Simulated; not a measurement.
# InAs (F-43m): further runs, part 2 of 2

Earlier steps stand in the parts before.

### Step 5. Single point, PBEsol+D3(BJ), 26.39 Å³/atom (volume scaled by 0.96)

input.yaml reads:

```yaml
crystal:
  lattice:
    - [0.0, 2.9772112161, 2.9772112161]
    - [2.9772112161, 0.0, 2.9772112161]
    - [2.9772112161, 2.9772112161, 0.0]
  atoms:
    - { symbol: In, position: [0.0, 0.0, 0.0] }
    - { symbol: As, position: [0.75, 0.75, 0.75] }
hamiltonian:
  xc: pbesol
  pseudopotentials: { kind: paw }
  dispersion: d3bj
kpoints:
  mp_grid: { grid: [8, 8, 8] }
scf:
  occupations: { method: fermi_dirac, width: 0.05 }
output:
  forces: true
  stress: true
  eigenvalues: true
```

Launch:

```sh
$ dft run input.yaml --threads 2 --pin off --max-ram 5120MiB --backend cpu --events-out ev --progress --plain --runs-dir out
```

It took 1.4 s on 2 threads of Arm Neoverse V1, shared host; peak memory 0.34 GiB.

It converged, with:

```
Free energy            : -10339.4402 eV
Pressure               : 2.3 GPa
Band gap on the k mesh : none (metal or under the smearing width)
```

Caveat: pairwise dispersion overbinds metals, which lowers pressure and volume; the PAW data sets come from PBE, with cores solved anew for the run's functional, which leaves a small shift of forces and pressure.

### Step 6. Single point, PBEsol+D3(BJ), 26.94 Å³/atom (volume scaled by 0.98)

Changes to input.yaml since step 5:

```diff
@@ -2,5 +2,5 @@
   lattice:
-    - [0.0, 2.9772112161, 2.9772112161]
-    - [2.9772112161, 0.0, 2.9772112161]
-    - [2.9772112161, 2.9772112161, 0.0]
+    - [0.0, 2.9977443561, 2.9977443561]
+    - [2.9977443561, 0.0, 2.9977443561]
+    - [2.9977443561, 2.9977443561, 0.0]
   atoms:
```

Potentials or basis: built-in PAW.

Launch:

```sh
$ dft run input.yaml --threads 2 --pin off --max-ram 5120MiB --backend cpu --events-out ev --progress --plain --runs-dir out
```

It took 1.4 s on 2 threads of Arm Neoverse V1, shared host; peak memory 0.34 GiB.

Results (log left out):

* Free energy: -10339.4514 eV
* Pressure: 0.9 GPa
* Band gap on the k mesh: none (metal or under the smearing width)

Caveat: pairwise dispersion overbinds metals, which lowers pressure and volume; the PAW data sets come from PBE, with cores solved anew for the run's functional, which leaves a small shift of forces and pressure.

### Step 7. Single point, PBEsol+D3(BJ), 27.49 Å³/atom

Changes to input.yaml since step 6:

```diff
@@ -2,5 +2,5 @@
   lattice:
-    - [0.0, 2.9977443561, 2.9977443561]
-    - [2.9977443561, 0.0, 2.9977443561]
-    - [2.9977443561, 2.9977443561, 0.0]
+    - [0.0, 3.018, 3.018]
+    - [3.018, 0.0, 3.018]
+    - [3.018, 3.018, 0.0]
   atoms:
@@ -20 +20,5 @@
   eigenvalues: true
+  write_density: true
+  write_potential: true
+  elf: true
+  volumetric_format: npy
```

Launch:

```sh
$ dft run input.yaml --threads 2 --pin off --max-ram 5120MiB --backend cpu --events-out ev --progress --plain --runs-dir out
```

Run time: 1.9 s. Hardware: 2 threads of Arm Neoverse V1, shared host; peak memory 0.34 GiB.

The run converged. Its results:

| Property | Result |
| --- | --- |
| Free energy | -10339.4534 eV |
| Pressure | -0.3 GPa |
| Band gap on the k mesh | none (metal or under the smearing width) |

Caveat: pairwise dispersion overbinds metals, which lowers pressure and volume; the PAW data sets come from PBE, with cores solved anew for the run's functional, which leaves a small shift of forces and pressure.

### Step 8. Single point, PBEsol+D3(BJ), 28.04 Å³/atom (volume scaled by 1.02)

Changes to input.yaml since step 7:

```diff
@@ -2,5 +2,5 @@
   lattice:
-    - [0.0, 3.018, 3.018]
-    - [3.018, 0.0, 3.018]
-    - [3.018, 3.018, 0.0]
+    - [0.0, 3.0379873375, 3.0379873375]
+    - [3.0379873375, 0.0, 3.0379873375]
+    - [3.0379873375, 3.0379873375, 0.0]
   atoms:
```

Launch:

```sh
$ dft run input.yaml --threads 2 --pin off --max-ram 5120MiB --backend cpu --events-out ev --progress --plain --runs-dir out
```

Run time: 1.9 s. Hardware: 2 threads of Arm Neoverse V1, shared host; peak memory 0.35 GiB.

The run converged. Its results:

```yaml
Free_energy: -10339.4473 eV
Pressure: -1.4 GPa
Band_gap_on_the_k_mesh: none (metal or under the smearing width)
```

Caveat: pairwise dispersion overbinds metals, which lowers pressure and volume; the PAW data sets come from PBE, with cores solved anew for the run's functional, which leaves a small shift of forces and pressure.

### Step 9. Single point, PBEsol+D3(BJ), 28.59 Å³/atom (volume scaled by 1.04)

Changes to input.yaml since step 8:

```diff
@@ -2,5 +2,5 @@
   lattice:
-    - [0.0, 3.0379873375, 3.0379873375]
-    - [3.0379873375, 0.0, 3.0379873375]
-    - [3.0379873375, 3.0379873375, 0.0]
+    - [0.0, 3.0577150807, 3.0577150807]
+    - [3.0577150807, 0.0, 3.0577150807]
+    - [3.0577150807, 3.0577150807, 0.0]
   atoms:
```

Potentials or basis: built-in PAW.

Launch:

```sh
$ dft run input.yaml --threads 2 --pin off --max-ram 5120MiB --backend cpu --events-out ev --progress --plain --runs-dir out
```

It took 2 s on 2 threads of Arm Neoverse V1, shared host; peak memory 0.35 GiB.

The run converged. Its results:

```yaml
Free_energy: -10339.4339 eV
Pressure: -2.4 GPa
Band_gap_on_the_k_mesh: none (metal or under the smearing width)
```

Caveat: pairwise dispersion overbinds metals, which lowers pressure and volume; the PAW data sets come from PBE, with cores solved anew for the run's functional, which leaves a small shift of forces and pressure.

### Step 10. Single point, PBEsol+D3(BJ), 29.14 Å³/atom (volume scaled by 1.06)

input.yaml reads:

```yaml
crystal:
  lattice:
    - [0.0, 3.0771914981, 3.0771914981]
    - [3.0771914981, 0.0, 3.0771914981]
    - [3.0771914981, 3.0771914981, 0.0]
  atoms:
    - { symbol: In, position: [0.0, 0.0, 0.0] }
    - { symbol: As, position: [0.75, 0.75, 0.75] }
hamiltonian:
  xc: pbesol
  pseudopotentials: { kind: paw }
  dispersion: d3bj
kpoints:
  mp_grid: { grid: [8, 8, 8] }
scf:
  occupations: { method: fermi_dirac, width: 0.05 }
output:
  forces: true
  stress: true
  eigenvalues: true
```

Launch:

```sh
$ dft run input.yaml --threads 2 --pin off --max-ram 5120MiB --backend cpu --events-out ev --progress --plain --runs-dir out
```

Wall time 1.7 s (2 threads of Arm Neoverse V1, shared host); peak memory 0.34 GiB.

The run converged. Its results:

```
Free energy            : -10339.4141 eV
Pressure               : -3.3 GPa
Band gap on the k mesh : none (metal or under the smearing width)
```

Caveat: pairwise dispersion overbinds metals, which lowers pressure and volume; the PAW data sets come from PBE, with cores solved anew for the run's functional, which leaves a small shift of forces and pressure.

### Step 11. Equation of state, PBEsol+D3(BJ)

No new run: the results of the series are fitted here.

What came out:

```yaml
Equilibrium_volume: 27.34 Å³/atom
Bulk_modulus: 61 GPa
Pressure_derivative_of_the_bulk_modulus: 4.6
```

Energy against volume, from the lowest point:
```
volume (Å³/atom)  energy (meV/atom)
          25.840              17.22
          26.389               6.57
          26.939               1.01
          27.489               0.00
          28.039               3.05
          28.588               9.74
          29.138              19.66
```

### Step 12. Summary

| task | level | spin | k mesh | atoms under strain | points for each segment of the path | gap on the mesh (eV) | pressure (GPa) |
| --- | --- | --- | --- | --- | --- | --- | --- |
| elastic constants | LDA | off | 7 × 7 × 7 | relaxed | - | none | -0.3 |
| band structure | PBE | SOC, no magnetisation | 8 × 8 × 8 | - | 14 | none | 4.2 |
| equation of state | PBEsol+D3(BJ) | off | 8 × 8 × 8 | - | - | - | - |

Alike in all rows: potentials or basis built-in PAW; cell as given; cutoff (eV) 420; smearing fermi-dirac 0.05 eV.

Caveats: this crystal is a semiconductor, whose small gap the functional closes, so the metal is an error of the method (some runs); elastic constants of metals need much finer meshes, so these are rough (some runs); the PAW data sets come from PBE, with cores solved anew for the run's functional, which leaves a small shift of forces and pressure (some runs).

Absolute energies hang on the potentials; compare differences alone.

### Step 13. How close it comes

Step 2. The gap isn't set beside the deposited one, since this odd mesh misses points on the zone boundary.

Step 3. Against the measured gap of InAs, 0.418 eV (direct; 4.2 K; a printed reference work, data compilation), the calculated 0.00 eV is off by -0.42 eV. The value is that of PBE on a finite k mesh, which can miss the band edges, without temperature or zero-point motion. Semilocal functionals fall short of measured gaps as a rule.
